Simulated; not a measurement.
**Structure relaxation of MnNi₃**

Theory: DFT PBE, scalar-relativistic, plane waves, PAW. Cutoff 420 eV, Γ-centred k mesh, Gaussian smearing, collinear spin, first started from parallel moments.

A relaxed cell is given with its space group left out.

```xyz
4
Lattice="3.5666 0.0000 0.0000 0.0000 3.5666 0.0000 0.0000 0.0000 3.5666" Properties=species:S:1:pos:R:3 pbc="T T T"
Mn    0.0000    0.0000    0.0000
Ni    0.0000    1.7833    1.7833
Ni    1.7833    0.0000    1.7833
Ni    1.7833    1.7833    0.0000
```

Formation energies are uncorrected and refer to the elements' standard structures at the same level.

(1) What space group does it have?

(2) How far does it lie from the elements in energy?

(3) Is it a metal?

(4) What net moment does it keep?

## Answers

(1) Pm-3m (No. 221). Conventional cell: a = 3.567 Å. Mn has 12 Ni at 2.52 Å; Ni is coordinated by 4 Mn at 2.52 Å and 8 Ni at 2.52 Å.

(2) -0.10 eV/atom.

(3) Yes, bands cross the Fermi level on the 14×14×14 mesh.

(4) 1.23 μB per atom, with site moments up to 3.17 μB.

The final run used a 14×14×14 mesh on its 4-atom cell and 0.10 eV smearing. For metals, differences of a few meV/atom aren't resolved.

Cost: 2 runs of about 3.6 core-minutes in all, on Arm Neoverse V2 (shared hosts).